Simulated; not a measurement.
**ScRu: enthalpy against pressure**

ScRu, Pm-3m, a = 3.211 Å. The structure is a Materials Project entry; whether it is the stable form wasn't checked. The program: PBE, PAW, 420 eV, Γ-centred 14×14×14 mesh on 2 atoms, Gaussian smearing 0.10 eV; no spin polarisation. Cell and atoms are relaxed at each pressure, and no other structure is tried, so the rows at high pressure may lie past a change of phase. y is the enthalpy over the state at zero pressure; there V0 = 16.551 Å³/atom. The pressures are the targets, met within 0.03 GPa.

```
P (GPa) y (eV/atom)
   -2.0      -0.2080
    0.0       0.0000
    2.0       0.2051
    5.0       0.5076
   10.0            ?
   20.0       1.9458
   40.0       3.7190
```

Task: Fit y = c1 P + c2 P² + c3 P³ to the other rows, say what c1 and c2 mean, and predict the missing value.

Result: Least squares on the rows shown. y = 0.10319 P − 0.00033451 P² + 1.9807×10⁻⁶ P³. Since dH/dP = V, c1 is V0: 0.10319 eV/GPa × 160.2 = 16.531 Å³ against 16.551; c2 = −V0/(2B0) gives B0 = 154 GPa, where a Birch–Murnaghan fit to the volumes of the same runs (not shown) gives 142 GPa: a cubic over this range folds the higher terms into c2. At P = 10.0 the fit asked for gives 1.0004 eV/atom. The run gave 0.9998 eV/atom, so the fit is 0.0006 eV/atom too high, a small miss on the scale of the series.

Time and hardware: 7 of the runs behind this (inputs of 2 atoms) needed 17 to 41 s of wall time each (median 40 s), on one thread (processor not recorded). For example: PBE cell relaxation, 17 s. The program was a development build.
